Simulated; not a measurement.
# WN2: energy over volume and cell shape, part 2 of 2

How does the energy of WN2 (R-3m, No. 166; 3 atoms in the cell) change over two coordinates at once? A grid of runs gives the map.

DFT PBE+D3(BJ), scalar-relativistic, plane waves, PAW. The steps go on from the part before.

## Step 10: The run at (12.737 Å³, 4.952)

Contents of input.yaml:

```yaml
crystal:
  lattice:
    - [1.4949825881, 0.8631285997, 4.9354358509]
    - [-1.4949825881, 0.8631285997, 4.9354358509]
    - [0.0, -1.7262571994, 4.9354358509]
  atoms:
    - { symbol: W, position: [0.0, 0.0, 0.0] }
    - { symbol: "N", position: [0.2601709839, 0.2601709839, 0.2601709839] }
    - { symbol: "N", position: [0.7398290161, 0.7398290161, 0.7398290161] }
basis:
  ecutwfc: 520.0
kpoints:
  mp_grid: { grid: [15, 15, 15] }
hamiltonian:
  xc: pbe
  dispersion: d3bj
scf:
  occupations: { method: gaussian, width: 0.03 }
output:
  forces: true
  stress: true
  eigenvalues: true
  write_density: true
  write_potential: true
  elf: true
  volumetric_format: npy
```

Started as:

```console
> dft run input.yaml --threads 1 --pin off --max-ram 2048MiB --backend cpu --events-out ev --progress --plain --runs-dir out
```

What it wrote:

```text
Warning: RAYON_NUM_THREADS=1 ignored (pool sized by the plan → 1); use --threads N
basis.fft_grid_basis auto: the FFT boxes are laid along the combinations [[1, -1, 0], [0, 1, 0], [0, -1, 1]] of the cell's own vectors, 2.990, 5.229 and 2.990 Å long. The dense box has 24×40×24 points. Along the cell's own vectors, as sized, it would have 40×40×40, 2.78 times as many. Of the 12 symmetry operations that the crystal satisfies within crystal.symmetry.tolerance (time reversal apart; of a slab, those that keep its plane) the dense box along the cell's own vectors carries 12, and the one as laid loses 8 of those. basis.fft_grid_basis: typed keeps the cell's own vectors: state it where this run's energies or levels are differenced outside the engine with another run's, or held beside a run that keeps those vectors. Those combinations have planes normal to reciprocal vector 3, as the cell's own vectors have. Each planar average written beside output.write_density, output.write_potential has a row for each plane of the box: 24. The volumetric files lie along those combinations, not along the cell's own vectors: a cube or XSF file states them, and fields.json those of NumPy files.
Engine: dft, x86_64-unknown-linux-gnu
Pseudopotentials: kind: paw
Pseudopotential: W, paw, valence charge 14, recommended cutoff 420 eV (normal), W.paw
Pseudopotential: N, paw, valence charge 5, recommended cutoff 420 eV (normal), N.paw
Functional definition: PBE
  parameter kappa = 0.804
  parameter beta = 0.06672455060314922
  exchange = pbe_x(kappa = kappa, mu = beta*pi^2/3)
  correlation = pbe_c(beta = beta)
Crystal: 3 atoms, lattice volume = 38.211 Å³
Basis set: ecut = 520 eV, 1051 PW (Γ), FFT grids on a1−a2, a2, −a2+a3, exchange–correlation on 48×80×48 points (8 copies of the dense FFT grid, shifted against one another)
Bands: 16, of which v1, the nominal top of the filled ones, is band 12 counted from 1 (11 counted from 0)
Symmetry: 12 space group operations
Space group: R-3m (ITA 166), of the structure as read, at distance tolerance 3.4e-5 Å
k-points: 344 of 3375
Non-local potential: W, projectors of the file, l = 0: 3, l = 1: 2, l = 2: 2, l = 3: 1
Non-local potential: N, projectors of the file, l = 0: 2, l = 1: 2, l = 2: 1
PAW form: soft (Blöchl's): semilocal exchange-correlation on the pseudo side does not see the compensation charge
PAW one-centre angular grid: W, 590 points (default); XC on 64 Gauss nodes
PAW one-centre angular grid: N, 110 points (default); XC on 64 Gauss nodes
Initial density: superposition of atomic densities (neutral atoms: chi_scale 0, normalization atom), corrected by the library's trained network
Initial wavefunctions: pseudopotential atomic-orbital guess
Functional: x = pbe(κ = 0.804, μ = 0.2195149727645171), c = pbe(β = 0.06672455060314922)
SCF iter   1: F=—  HF=-11153.135599 eV  |F-HF|=—  |Δ(HF+E_count)|=         —  Δρ=8.96e-3  dr2=4.10e-2  ethr=1.77e-3  ⟨swp⟩=6.1  Hψ=31467  notcnv=0
preconditioner: auto → none  [insulator: Δε(μ)=0.316 eV  Ē_g=9.694 eV  σ=0.030 eV  W_gap=1.00  n_scr=8 (ndim 8)  ℏωp=24.0 eV  f_vac=0.091  D(μ)=0.00/eV (n_scr^D=0)  ε∞_Penn≈7.1]
SCF iter   2: F=—  HF=-11153.139697 eV  |F-HF|=—  |Δ(HF+E_count)|=   4.10e-3  Δρ=1.15e-2  dr2=7.40e-2  ethr=1.71e-4  ⟨swp⟩=3.0  Hψ=12357  notcnv=0
SCF iter   3: F=—  HF=-11153.128557 eV  |F-HF|=—  |Δ(HF+E_count)|=   1.11e-2  Δρ=3.54e-3  dr2=4.98e-3  ethr=1.71e-4  ⟨swp⟩=2.0  Hψ=9121  notcnv=0
SCF iter   4: F=—  HF=-11153.127927 eV  |F-HF|=—  |Δ(HF+E_count)|=   6.30e-4  Δρ=9.90e-4  dr2=1.95e-4  ethr=2.08e-5  ⟨swp⟩=2.3  Hψ=7667  notcnv=0
SCF iter   5: F=—  HF=-11153.127964 eV  |F-HF|=—  |Δ(HF+E_count)|=   3.63e-5  Δρ=1.36e-4  dr2=2.35e-6  ethr=8.12e-7  ⟨swp⟩=2.2  Hψ=7869  notcnv=0
SCF iter   6: F=—  HF=-11153.127970 eV  |F-HF|=—  |Δ(HF+E_count)|=   6.50e-6  Δρ=3.51e-5  dr2=5.14e-7  ethr=9.79e-9  ⟨swp⟩=2.2  Hψ=9384  notcnv=0
SCF iter   7: F=-11153.127970 eV  HF=-11153.127970 eV  |F-HF|=6.73e-10  |Δ(HF+E_count)|=   7.04e-8  Δρ=3.94e-6  dr2=3.31e-9  ethr=4.17e-10  ⟨swp⟩=8.6  Hψ=41347  notcnv=0
the search or the solves at the SCF's close seem to have found levels that the self-consistency loop had missed (the run counts 1). By its estimate they hold under 1e-12 electrons; where the run keeps them, the occupations were computed again with them
SCF 1 converged in 7 iterations: F = -11153.127970 eV  dr2 = 3.31e-9
SCF converged after 7 iterations
Free energy (F): -11153.127970 eV
Harris-Foulkes:  -11153.127970 eV  (|F-HF|=6.73e-10)
Internal energy: -11153.127970 eV  (E = F + TS)
E sigma→0 (E₀):  -11153.127970 eV
Fermi energy:    10.904235 eV
--- Per-component energies (eV) ---
  E_band       = -226.746623
  E_kinetic    = 705.500625
  E_local      = -1831.614694  (includes V_loc(G=0)·N_el)
  E_nonlocal   = 89.842137
  E_hartree    = 679.678666
  E_xc         = -385.266081
  E_vxc        = -388.883546  (∫ρ·V_xc dr)
  E_paw        = -8815.162226  (= ΣΔE_a)
  E_vpaw       = -160.946990  (= ΣTr[D̂ρ^β])
  E_aug_tail   = -0.000018  (compensation charges beyond the density's cutoff)
  E_ewald      = -1595.366056
  E_disp       = -0.740322  (pairwise vdW)
  E_smearing   = -0.000000  (= −TS)
  E_closure    = -0.000000  (closes the sum)
  Σ components = -11153.127970   (vs F -11153.127970, Δ=0.00e0)
--- Forces (eV/Å), atoms counted from 1 ---
  atom   1  W      0.00000000     0.00000000     0.00000000
  atom   2  N      0.00000000     0.00000000     0.72366369
  atom   3  N      0.00000000    -0.00000000    -0.72366369
  max |Σ_I F_I| component: 2.22e-16 eV/Å
--- Stress (GPa, compression-positive) ---
       -1.869347       0.000000       0.000000
        0.000000      -1.869347       0.000000
        0.000000       0.000000      -7.622301
  P = ⅓ Tr σ = -3.7870 GPa (-37.870 kbar)
--- Band table (eV; the first three rows and the last of 344) ---
  k-point 0: bands = ["-64.3841", "-28.5707", "-28.3574", "-28.3574", "-5.5108", "-2.0105", "4.4970", "5.1418", "5.1418", "10.4146", "10.6041", "10.6041", "11.0023", "11.0023", "13.8646", "18.1735"]
  k-point 1: bands = ["-64.3823", "-28.5655", "-28.3881", "-28.3641", "-5.4048", "-2.0956", "4.5940", "5.1599", "5.2224", "9.8494", "10.0564", "10.5008", "11.4859", "11.5838", "13.8914", "18.0611"]
  k-point 2: bands = ["-64.3772", "-28.5507", "-28.4741", "-28.3829", "-5.1032", "-2.3215", "4.8247", "5.2707", "5.4446", "8.8009", "9.4502", "10.6420", "11.8564", "12.2851", "13.9728", "17.5646"]
  k-point 343: bands = ["-64.3823", "-28.5661", "-28.3881", "-28.3641", "-5.2682", "-2.4008", "5.0947", "5.2413", "5.5676", "9.0059", "9.8408", "10.0198", "11.4087", "11.5657", "14.2014", "18.0802"]
```

It took 6.9 s on 1 thread of AMD EPYC 9R45 (Zen 5), shared host; peak memory 0.52 GiB.

Axes a, b and c in the maps are those of this run's conventional cell (a, b, c = 2.990, 2.990, 14.806 Å).

Density in a lattice plane of the grid's cell (edges 2.99 and 14.81 Å, at 0.000 of the third edge), which holds W and N.

Ten even steps from ' ' (0.01 e/Å³) to '@' (4.56 e/Å³):
```
==::......::
            
            
            
##==      ==
--::......::
    ..::..  
      ..    
            
            
            
      ..    
    ..::..  
--::......::
##==      ==
            
            
            
==::......::
##@@..  ..@@
```
Columns run along the first of these edges and rows up along the second, over one cell in 6 and 20 even steps from the bottom left corner. Atoms in the plane (fractional): W at (0.00, 0.00), N at (0.00, 0.26), N at (0.00, 0.74).

ELF in the same plane.

Ten even steps from '0' (0.00) to '9' (0.80):
```
744844
127872
000100
982028
297179
982228
322322
026862
005750
000000
005750
026862
322322
982228
297179
982028
000100
127872
744844
082328
```
Columns run along the first of these edges and rows up along the second, over one cell in 6 and 20 even steps from the bottom left corner. Atoms in the plane (fractional): W at (0.00, 0.00), N at (0.00, 0.26), N at (0.00, 0.74).

Both are smooth fields of the valence electrons: close to the nuclei they are not physical.

Outside the cores ELF peaks at 0.85 beside N, off the lines to its neighbours, 0.7 Å from N.

Energy on the map's scale: 11 meV/atom.

## Step 11: The map

81 points were computed. Energies in meV/atom, from the relaxed crystal:

```
c/a of the conventional cell ↓, volume per atom (Å³) →  10.882  11.253  11.624  11.995  12.366  12.737  13.108  13.479  13.850
                                                 5.676     576     433     325     248     196     168     158     165     187
                                                 5.424     439     309     214     148     108      89      88     104     133
                                                 5.183     330     214     131      77      47      37      46      69     105
                                                 4.952     247     145      74      31      11      11      28      59     103
                                                 4.732     189     100      42      10       0       9      34      72     122
                                                 4.521     154      79      32      11      11      28      61     106     162
                                                 4.320     140      78      43      32      41      66     106     159     221
                                                 4.128     145      95      72      70      88     122     169     227     295
                                                 3.944     166     128     115     123     150     191     244     309     382
```

The band gap on the k-mesh (eV) at each point:

| c/a of the conventional cell ↓, volume per atom (Å³) → | 10.882 | 11.253 | 11.624 | 11.995 | 12.366 | 12.737 | 13.108 | 13.479 | 13.850 |
| --- | --- | --- | --- | --- | --- | --- | --- | --- | --- |
| 5.676 | 0.22 | 0.20 | 0.18 | 0.15 | 0.13 | 0.11 | 0.09 | 0.06 | 0.04 |
| 5.424 | 0.56 | 0.54 | 0.50 | 0.47 | 0.44 | 0.41 | 0.38 | 0.34 | 0.31 |
| 5.183 | 0.56 | 0.51 | 0.47 | 0.42 | 0.38 | 0.34 | 0.30 | 0.25 | 0.21 |
| 4.952 | 0.41 | 0.36 | 0.32 | 0.28 | 0.24 | 0.20 | 0.16 | 0.12 | 0.09 |
| 4.732 | 0.27 | 0.23 | 0.19 | 0.15 | 0.11 | 0.08 | 0.04 | 0.01 | 0.00 |
| 4.521 | 0.15 | 0.11 | 0.08 | 0.04 | 0.01 | 0.00 | 0.00 | 0.00 | 0.00 |
| 4.320 | 0.05 | 0.02 | 0.00 | 0.00 | 0.00 | 0.00 | 0.00 | 0.00 | 0.00 |
| 4.128 | 0.00 | 0.00 | 0.00 | 0.00 | 0.00 | 0.00 | 0.00 | 0.00 | 0.00 |
| 3.944 | 0.00 | 0.00 | 0.00 | 0.00 | 0.00 | 0.00 | 0.00 | 0.00 | 0.00 |

The largest force on an atom (eV/Å) at each point:

```tsv
c/a of the conventional cell ↓, volume per atom (Å³) →	10.882	11.253	11.624	11.995	12.366	12.737	13.108	13.479	13.850
5.676	2.17	1.24	0.41	0.32	0.96	1.52	2.02	2.46	2.85
5.424	2.43	1.51	0.69	0.03	0.66	1.23	1.72	2.16	2.55
5.183	2.65	1.74	0.94	0.23	0.40	0.96	1.45	1.89	2.27
4.952	2.80	1.91	1.13	0.44	0.18	0.72	1.21	1.64	2.02
4.732	2.89	2.03	1.27	0.60	0.00	0.53	1.00	1.42	1.80
4.521	2.92	2.09	1.36	0.71	0.13	0.38	0.84	1.24	1.60
4.320	2.88	2.10	1.40	0.77	0.22	0.27	0.71	1.10	1.45
4.128	2.79	2.05	1.38	0.79	0.27	0.20	0.62	0.99	1.32
3.944	2.65	1.95	1.32	0.77	0.27	0.17	0.57	0.92	1.23
```

## Step 12: Results

The summary covers parts 1 to 2.

```
                       quantity                                                                               value
                   lowest point                                                      (12.366 Å³, 4.732), 0 meV/atom
         highest computed point                                   (10.882 Å³, 5.676), 576 meV/atom above the lowest
    band gap on the k-mesh (eV)  0.00 at (10.882 Å³, 3.944) to 0.56 at (10.882 Å³, 5.424); 0.11 at the lowest point
largest force on an atom (eV/Å)  0.00 at (12.366 Å³, 4.732) to 2.92 at (10.882 Å³, 4.521); 0.00 at the lowest point
            time for all points                                                    6.5 min on 1 thread, shared host
```

**Reading.** The lowest computed point is at (12.366 Å³, 4.732), which is the relaxed crystal itself. The grid shows no other well, apart from its symmetry copies. The highest computed point, (10.882 Å³, 5.676), lies 576 meV/atom above the lowest. Round the minimum the valley is somewhat tilted: raising volume per atom shifts the best value of c/a of the conventional cell upwards (coupling k₁₂/√(k₁₁k₂₂) about −0.5). The gap closes in part of the range. With the other coordinates free, the energies away from the reference would be the same or lower. Spin-orbit coupling is left out, which matters for the bands of W.
